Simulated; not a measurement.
# SnH8N2Cl6: gradients and densities at the nuclei, part 2 of 2

Wanted: quadrupolar parameters for every site of SnH8N2Cl6, with a sense of how robust they are. The cell is a computed entry of the Materials Project. Planned: a single point, then r2SCAN.

DFT, PBE, plane-wave PAW, default files, scalar-relativistic, as far as a step names no other. The steps go on from the part before.

### Step 3. Functional r2SCAN

The input, input.yaml:

```yaml
crystal:
  lattice:
    - [0.0, 5.06841914, 5.06841914]
    - [5.06841914, 0.0, 5.06841914]
    - [5.06841914, 5.06841914, 0.0]
  atoms:
    - { symbol: Sn, position: [0.0, 0.0, 0.0] }
    - { symbol: H, position: [0.8083232167, 0.8083232167, 0.57503035] }
    - { symbol: H, position: [0.8083232167, 0.57503035, 0.8083232167] }
    - { symbol: H, position: [0.57503035, 0.8083232167, 0.8083232167] }
    - { symbol: H, position: [0.8083232167, 0.8083232167, 0.8083232167] }
    - { symbol: H, position: [0.1916767833, 0.1916767833, 0.42496965] }
    - { symbol: H, position: [0.1916767833, 0.42496965, 0.1916767833] }
    - { symbol: H, position: [0.42496965, 0.1916767833, 0.1916767833] }
    - { symbol: H, position: [0.1916767833, 0.1916767833, 0.1916767833] }
    - { symbol: "N", position: [0.75, 0.75, 0.75] }
    - { symbol: "N", position: [0.25, 0.25, 0.25] }
    - { symbol: Cl, position: [0.75929248, 0.75929248, 0.24070752] }
    - { symbol: Cl, position: [0.24070752, 0.75929248, 0.24070752] }
    - { symbol: Cl, position: [0.75929248, 0.24070752, 0.24070752] }
    - { symbol: Cl, position: [0.24070752, 0.24070752, 0.75929248] }
    - { symbol: Cl, position: [0.75929248, 0.24070752, 0.75929248] }
    - { symbol: Cl, position: [0.24070752, 0.75929248, 0.75929248] }
kpoints:
  mp_grid: { grid: [5, 5, 5] }
scf:
  occupations: { method: fermi_dirac, width: 0.02 }
hamiltonian:
  xc: r2scan
  pseudopotentials: { kind: paw }
output:
  forces: true
  stress: true
  populations: true
  efg:
    quadrupole_moments_barn: { Sn: -0.132, H: 0.00285783, "N": 0.02044, Cl: -0.08112 }
    contact_densities: true
```

Command:

```bash
$ dft run input.yaml --threads 1 --pin off --max-ram 2560MiB --backend cpu --events-out ev --progress --plain --runs-dir out
```

Output:

```text
Warning: RAYON_NUM_THREADS=1 ignored (pool sized by the plan → 1); use --threads N
Sn: output.efg is read without spin–orbit coupling, which moves field gradients at and beside such atoms by some per cent and up to a factor of two; PAW files take it under magnetization.noncollinear and magnetization.spin_orbit
Engine: dft, aarch64-unknown-linux-gnu
Pseudopotentials: kind: paw
Pseudopotential: Sn, paw, valence charge 14, recommended cutoff 500 eV (meta_gga), Sn.paw
Pseudopotential: H, paw, valence charge 1, recommended cutoff 500 eV (meta_gga), H.paw
Pseudopotential: N, paw, valence charge 5, recommended cutoff 500 eV (meta_gga), N.paw
Pseudopotential: Cl, paw, valence charge 7, recommended cutoff 500 eV (meta_gga), Cl.paw
Functional definition: r2SCAN
  parameter k0 = 0.174
  parameter k1 = 0.065
  parameter a1 = 4.9479
  exchange = r2scan_x(k0 = k0, k1 = k1, a1 = a1)
  correlation = r2scan_c
Crystal: 17 atoms, lattice volume = 260.404 Å³
Basis set: ecut = 500 eV, 6615 PW (Γ), exchange–correlation on 216×216×216 points (64 copies of the dense FFT grid, shifted against one another)
Bands: 54, of which v1, the nominal top of the filled ones, is band 37 counted from 1 (36 counted from 0)
Symmetry: 48 space group operations
Space group: Fm-3m (ITA 225), of the structure as read, at distance tolerance 6.4e-5 Å
k-points: 10 of 125
Non-local potential: Sn, projectors of the file, l = 0: 2, l = 1: 2, l = 2: 2, l = 3: 2
Non-local potential: H, projectors of the file, l = 0: 2, l = 1: 1
Non-local potential: N, projectors of the file, l = 0: 2, l = 1: 2, l = 2: 1
Non-local potential: Cl, projectors of the file, l = 0: 2, l = 1: 2, l = 2: 2
PAW form: soft (Blöchl's): semilocal exchange-correlation on the pseudo side does not see the compensation charge
PAW frozen core: Sn, regenerated for the run's functional (the file was generated under x = pbe(κ = 0.804, μ = 0.2195149727645171), c = pbe(β = 0.06672455060314922))
PAW frozen core: N, regenerated for the run's functional (the file was generated under x = pbe(κ = 0.804, μ = 0.2195149727645171), c = pbe(β = 0.06672455060314922))
PAW frozen core: Cl, regenerated for the run's functional (the file was generated under x = pbe(κ = 0.804, μ = 0.2195149727645171), c = pbe(β = 0.06672455060314922))
PAW one-centre angular grid: Sn, 590 points (default); XC on 249 of its mesh's 2787 points in the sphere
PAW one-centre angular grid: H, 302 points (default); XC on 160 Gauss nodes
PAW one-centre angular grid: N, 302 points (default); XC on 160 Gauss nodes
PAW one-centre angular grid: Cl, 302 points (default); XC on 160 Gauss nodes
Initial density: superposition of atomic densities (neutral atoms: chi_scale 0, normalization atom), corrected by the library's trained network
Initial wavefunctions: pseudopotential atomic-orbital guess
Functional: x = r2scan, c = r2scan; τ floored in thin density (d = 2e-4 eV/Å³)
SCF iter   1: F=—  HF=-13451.353322 eV  |F-HF|=—  |Δ(HF+E_count)|=         —  Δρ=5.34e-3  dr2=5.99e-2  dr2_τ=5.22e-1  ethr=1.77e-3  ⟨swp⟩=7.6  Hψ=2840  notcnv=0  defer=26
preconditioner: auto → Resta (q_TF=auto, 2.212 Å⁻¹)  ε∞=2.6  [insulator: Δε(μ)=3.116 eV  Ē_g=13.924 eV  σ=0.020 eV  W_gap=1.00  n_scr=58 (ndim 8)  ℏωp=17.8 eV  f_vac=0.057  D(μ)=0.00/eV (n_scr^D=0)  ε∞_Penn≈2.6]
SCF iter   2: F=—  HF=-13451.119711 eV  |F-HF|=—  |Δ(HF+E_count)|=   2.34e-1  Δρ=2.78e-3  dr2=1.38e-2  dr2_τ=5.72e-4  ethr=8.10e-5  ⟨swp⟩=3.1  Hψ=1066  notcnv=0  defer=107
SCF iter   3: F=—  HF=-13451.114414 eV  |F-HF|=—  |Δ(HF+E_count)|=   5.30e-3  Δρ=6.35e-4  dr2=6.52e-4  dr2_τ=7.14e-5  ethr=1.87e-5  ⟨swp⟩=2.8  Hψ=747  notcnv=0  defer=107
SCF iter   4: F=—  HF=-13451.114344 eV  |F-HF|=—  |Δ(HF+E_count)|=   6.97e-5  Δρ=1.89e-4  dr2=8.74e-5  dr2_τ=2.10e-5  ethr=8.81e-7  ⟨swp⟩=2.0  Hψ=656  notcnv=0  defer=107
SCF iter   5: F=—  HF=-13451.114271 eV  |F-HF|=—  |Δ(HF+E_count)|=   7.31e-5  Δρ=4.90e-5  dr2=4.96e-6  dr2_τ=4.06e-7  ethr=1.18e-7  ⟨swp⟩=2.0  Hψ=720  notcnv=0  defer=107
SCF iter   6: F=—  HF=-13451.114275 eV  |F-HF|=—  |Δ(HF+E_count)|=   4.35e-6  Δρ=1.29e-5  dr2=3.59e-7  dr2_τ=3.40e-8  ethr=6.70e-9  ⟨swp⟩=2.0  Hψ=765  notcnv=0  defer=107
SCF iter   7: F=-13451.114275 eV  HF=-13451.114275 eV  |F-HF|=1.80e-10  |Δ(HF+E_count)|=   1.24e-7  Δρ=2.98e-6  dr2=3.25e-8  dr2_τ=1.48e-9  ethr=1.35e-10  ⟨swp⟩=15.1  Hψ=3387  notcnv=0
SCF 1 converged in 7 iterations: F = -13451.114275 eV  dr2 = 3.25e-8
SCF converged after 7 iterations
Free energy (F): -13451.114275 eV
Harris-Foulkes:  -13451.114275 eV  (|F-HF|=1.80e-10)
Internal energy: -13451.114275 eV  (E = F + TS)
E sigma→0 (E₀):  -13451.114275 eV
Fermi energy:    2.324608 eV
--- Per-component energies (eV) ---
  E_band       = -543.695501
  E_kinetic    = 1525.214275
  E_local      = -4213.041777  (includes V_loc(G=0)·N_el)
  E_nonlocal   = 244.468169
  E_hartree    = 1704.342300
  E_xc         = -1184.561652
  E_vxc        = -1177.423908  (∫ρ·V_xc dr)
  E_paw        = -8431.752681  (= ΣΔE_a)
  E_vpaw       = -397.205199  (= ΣTr[D̂ρ^β])
  E_aug_tail   = -0.003405  (compensation charges beyond the density's cutoff)
  E_vtau       = 65.606279  (kinetic-family band-sum trace: ∫τ·v_τ [+ j·A + Jᵃ·Aᵃ] dr)
  E_ewald      = -3095.637254
  E_core_change = -0.142250  (= ΣΔE_core)
  E_smearing   = -0.000000  (= −TS)
  E_closure    = -0.000000  (closes the sum)
  Σ components = -13451.114275   (vs F -13451.114275, Δ=0.00e0)
--- Forces (eV/Å), atoms counted from 1 ---
  atom   1  Sn     0.00000000    -0.00000000     0.00000000
  atom   2  H      0.03332722     0.03332722    -0.03332722
  atom   3  H      0.03332722    -0.03332722     0.03332722
  atom   4  H     -0.03332722     0.03332722     0.03332722
  atom   5  H     -0.03332722    -0.03332722    -0.03332722
  atom   6  H     -0.03332722    -0.03332722     0.03332722
  atom   7  H     -0.03332722     0.03332722    -0.03332722
  atom   8  H      0.03332722    -0.03332722    -0.03332722
  atom   9  H      0.03332722     0.03332722     0.03332722
  atom  10  N      0.00000000    -0.00000000    -0.00000000
  atom  11  N      0.00000000    -0.00000000     0.00000000
  atom  12  Cl    -0.00000000    -0.00000000    -0.02040781
  atom  13  Cl     0.00000000     0.02040781     0.00000000
  atom  14  Cl     0.02040781    -0.00000000     0.00000000
  atom  15  Cl     0.00000000     0.00000000     0.02040781
  atom  16  Cl    -0.00000000    -0.02040781     0.00000000
  atom  17  Cl    -0.02040781     0.00000000    -0.00000000
  max |Σ_I F_I| component: 3.79e-17 eV/Å
--- Stress (GPa, compression-positive) ---
        0.271908       0.000000       0.000000
        0.000000       0.271908      -0.000000
       -0.000000      -0.000000       0.271908
  P = ⅓ Tr σ = 0.2719 GPa (2.719 kbar)
--- PAW observables at the nuclei: V_zz in 10²¹ V/m², potentials from the cell's mean, atoms counted from 1 ---
  atom   1  Sn V_zz =    -0.000000   η = 0.0000   by run symmetry: forbidden   C_q = +0.0000 MHz
            electrostatic potential = -8163.919354 V   contact ρ = 1235481.511954 e/Å³
  atom   2  H  V_zz =    +3.166197   η = 0.0000   by run symmetry: allowed   C_q = +0.2188 MHz
            electrostatic potential = -34.405283 V   contact ρ = 2.968571 e/Å³
  atom   3  H  V_zz =    +3.166197   η = 0.0000   by run symmetry: allowed   C_q = +0.2188 MHz
            electrostatic potential = -34.405283 V   contact ρ = 2.968571 e/Å³
  atom   4  H  V_zz =    +3.166197   η = 0.0000   by run symmetry: allowed   C_q = +0.2188 MHz
            electrostatic potential = -34.405283 V   contact ρ = 2.968571 e/Å³
  atom   5  H  V_zz =    +3.166197   η = 0.0000   by run symmetry: allowed   C_q = +0.2188 MHz
            electrostatic potential = -34.405283 V   contact ρ = 2.968571 e/Å³
  atom   6  H  V_zz =    +3.166197   η = 0.0000   by run symmetry: allowed   C_q = +0.2188 MHz
            electrostatic potential = -34.405283 V   contact ρ = 2.968571 e/Å³
  atom   7  H  V_zz =    +3.166197   η = 0.0000   by run symmetry: allowed   C_q = +0.2188 MHz
            electrostatic potential = -34.405283 V   contact ρ = 2.968571 e/Å³
  atom   8  H  V_zz =    +3.166197   η = 0.0000   by run symmetry: allowed   C_q = +0.2188 MHz
            electrostatic potential = -34.405283 V   contact ρ = 2.968571 e/Å³
  atom   9  H  V_zz =    +3.166197   η = 0.0000   by run symmetry: allowed   C_q = +0.2188 MHz
            electrostatic potential = -34.405283 V   contact ρ = 2.968571 e/Å³
  atom  10  N  V_zz =    +0.000000   η = 0.0000   by run symmetry: forbidden   C_q = +0.0000 MHz
            electrostatic potential = -505.978077 V   contact ρ = 1407.412153 e/Å³
  atom  11  N  V_zz =    -0.000000   η = 0.0000   by run symmetry: forbidden   C_q = -0.0000 MHz
            electrostatic potential = -505.978077 V   contact ρ = 1407.412153 e/Å³
  atom  12  Cl V_zz =   +15.620497   η = 0.0000   by run symmetry: allowed   C_q = -30.6392 MHz
            electrostatic potential = -1771.878193 V   contact ρ = 24062.191804 e/Å³
  atom  13  Cl V_zz =   +15.620497   η = 0.0000   by run symmetry: allowed   C_q = -30.6392 MHz
            electrostatic potential = -1771.878193 V   contact ρ = 24062.191804 e/Å³
  atom  14  Cl V_zz =   +15.620497   η = 0.0000   by run symmetry: allowed   C_q = -30.6392 MHz
            electrostatic potential = -1771.878193 V   contact ρ = 24062.191804 e/Å³
  atom  15  Cl V_zz =   +15.620497   η = 0.0000   by run symmetry: allowed   C_q = -30.6392 MHz
            electrostatic potential = -1771.878193 V   contact ρ = 24062.191804 e/Å³
  atom  16  Cl V_zz =   +15.620497   η = 0.0000   by run symmetry: allowed   C_q = -30.6392 MHz
            electrostatic potential = -1771.878193 V   contact ρ = 24062.191804 e/Å³
  atom  17  Cl V_zz =   +15.620497   η = 0.0000   by run symmetry: allowed   C_q = -30.6392 MHz
            electrostatic potential = -1771.878193 V   contact ρ = 24062.191804 e/Å³
--- Band table (eV; the first three rows and the last of 10) ---
  k-point 0: bands = ["-20.3476", "-20.3476", "-20.1673", "-20.1673", "-20.1673", "-18.3217", "-18.3026", "-13.8311", "-12.9801", "-12.9801", "-12.9801", "-12.4460", "-12.4460", "-6.9548", "-6.9548", "-6.9548", "-6.9012", "-6.9012", "-6.9012", "-5.4949", "-2.4371", "-2.4371", "-2.4371", "-1.1411", "-1.1411", "-1.1411", "0.0004", "0.0004", "0.0004", "0.1052", "0.1052", "0.2626", "0.2626", "0.2626", "0.7475", "0.7475", "0.7475", "3.8521", "6.5387", "7.4809", "7.9366", "7.9366", "7.9366", "9.0979", "9.0979", "9.0979", "9.2096", "9.2096", "10.2326", "10.2326", "10.2326", "12.1345", "12.1345", "12.1345"]
  k-point 1: bands = ["-20.3476", "-20.3476", "-20.1674", "-20.1673", "-20.1673", "-18.3192", "-18.3037", "-13.8101", "-13.0229", "-12.9644", "-12.9644", "-12.4674", "-12.4674", "-6.9432", "-6.9432", "-6.9225", "-6.8981", "-6.8981", "-6.8801", "-5.4055", "-2.5397", "-2.3305", "-2.3305", "-1.1644", "-1.0796", "-1.0796", "-0.1137", "-0.1137", "-0.0355", "-0.0355", "-0.0214", "0.0534", "0.2682", "0.2682", "0.6437", "0.6437", "0.6805", "4.1339", "6.8900", "7.7284", "7.9140", "8.2797", "8.2797", "9.2609", "9.2609", "9.2846", "9.5232", "9.5232", "9.9717", "10.3071", "10.3071", "11.8206", "12.0420", "12.0420"]
  k-point 2: bands = ["-20.3476", "-20.3476", "-20.1674", "-20.1673", "-20.1673", "-18.3132", "-18.3073", "-13.7708", "-13.0968", "-12.9359", "-12.9359", "-12.5050", "-12.5050", "-6.9203", "-6.9203", "-6.8973", "-6.8973", "-6.8692", "-6.8465", "-5.2484", "-2.7089", "-2.1172", "-2.1172", "-1.1563", "-0.9411", "-0.9411", "-0.4868", "-0.3790", "-0.3790", "-0.2821", "-0.2821", "0.1760", "0.2655", "0.2655", "0.5232", "0.5232", "0.5355", "4.5902", "7.6272", "7.7901", "8.1043", "8.9229", "8.9229", "9.5352", "9.5352", "9.6357", "9.7284", "10.1668", "10.1668", "10.5231", "10.5231", "11.4664", "11.5562", "11.5562"]
  k-point 9: bands = ["-20.3478", "-20.3476", "-20.1674", "-20.1674", "-20.1673", "-18.3111", "-18.3080", "-13.7483", "-13.0396", "-12.9922", "-12.9619", "-12.5596", "-12.4805", "-6.8998", "-6.8909", "-6.8878", "-6.8802", "-6.8629", "-6.8487", "-5.1483", "-2.4435", "-2.2804", "-2.1357", "-1.2337", "-1.0280", "-0.7338", "-0.5909", "-0.4755", "-0.2883", "-0.2499", "-0.1447", "-0.0094", "0.1019", "0.1330", "0.1463", "0.4033", "0.5609", "4.8552", "8.3187", "8.4633", "8.6505", "8.8920", "9.1567", "9.3490", "9.5059", "9.8555", "10.2167", "10.2492", "10.2747", "10.5960", "10.8553", "11.2795", "11.3622", "11.4842"]
--- Löwdin populations: 17 sites ---
  site symbol       q [e]
     0     Sn     12.7817
     1      H      0.6318
     2      H      0.6318
     3      H      0.6318
     4      H      0.6318
     5      H      0.6318
     6      H      0.6318
     7      H      0.6318
     8      H      0.6318
     9      N      5.4752
    10      N      5.4752
    11     Cl      7.4345
    12     Cl      7.4345
    13     Cl      7.4345
    14     Cl      7.4345
    15     Cl      7.4345
    16     Cl      7.4345
  spilling = 0.008197 (of n_electrons = 74.000000)
```

Wall time 36 s (1 thread of Arm Neoverse V1, shared host); peak memory 1.2 GiB.

State: gap on the mesh 3.10 eV, largest force 0.058 eV/Å, pressure 0.3 GPa.

What changed since step 2 (V_zz in 10²¹ V/m²):

```
site          atoms  V_zz, PBE  V_zz, r2SCAN  η, PBE  η, r2SCAN
  Sn              1       0.00          0.00       –          –
   H     2, 3, 4, …       3.24          3.17    0.00       0.00
   N         10, 11       0.00          0.00       –          –
  Cl  12, 13, 14, …      16.12         15.62    0.00       0.00
```

The sizes of the gradients above 0.15 moved by 3 % at Cl (16.12 to 15.62). The cutoff follows the datasets, from 420 to 500 eV.

### Step 4. Spectra that follow from step 2

²H (I = 1, Q = 2.858 mb) in zero field: pure quadrupole lines, for atoms at rest. Strengths are squared matrix elements for a powder, against the strongest line of the same site.

```
site  count  line (MHz)  strength
   H      8       0.168      1.00
```

¹¹⁹Sn Mössbauer parameters. δ = α(ρ − ρ₀) against SnO₂, with ρ the contact density, α = 0.0988 mm s⁻¹ a₀³ and ρ₀ = 183191.44 a₀⁻³ from a line fitted to 8 measured compounds at this level (rms miss 0.12 mm/s); ΔE_Q = ½eQV_zz(1 + η²/3)^½ with Q = -0.132 b.

```
site  count  ρ − ρ₀ (a₀⁻³)  δ (mm/s)  ΔE_Q (mm/s)
  Sn      1           6.20      0.61         0.00
```

### Step 5. Outcome

The summary covers parts 1 to 2.

| quantity | value |
| --- | --- |
| state (step 2) | gap on the mesh 2.63 eV, largest force 0.289 eV/Å, pressure 2.3 GPa |
| V_zz by site, step 2 (10²¹ V/m²) | Sn 0.00, H 3.24, N 0.00, Cl 16.12 |
| largest C_Q in size, step 2 | 31.6 MHz, ³⁵Cl at Cl |
| step 3 (functional r2SCAN) against step 2 | 3 % at Cl (16.12 to 15.62) |

In words: The largest gradient sits at Cl (1 Sn at 2.44 Å). At Sn, N the site symmetry forces it to zero. The atoms are not relaxed at this level (largest force 0.29 eV/Å). Going from PBE to r2SCAN moves the gradients by up to 3 %. The highest ²H quadrupole line lies at 0.168 MHz, too low for direct NQR; such couplings are read from NMR line shapes. The ¹¹⁹Sn isomer shift is 0.61 mm/s against SnO₂. The lattice is static: at room temperature ammonium may turn and average the couplings of its hydrogen. The program warns that gradients near heavy atoms lack spin–orbit coupling.

The gaps are Kohn-Sham values of a semilocal functional, not quasiparticle or optical gaps. Such gaps usually fall short of the measured ones.
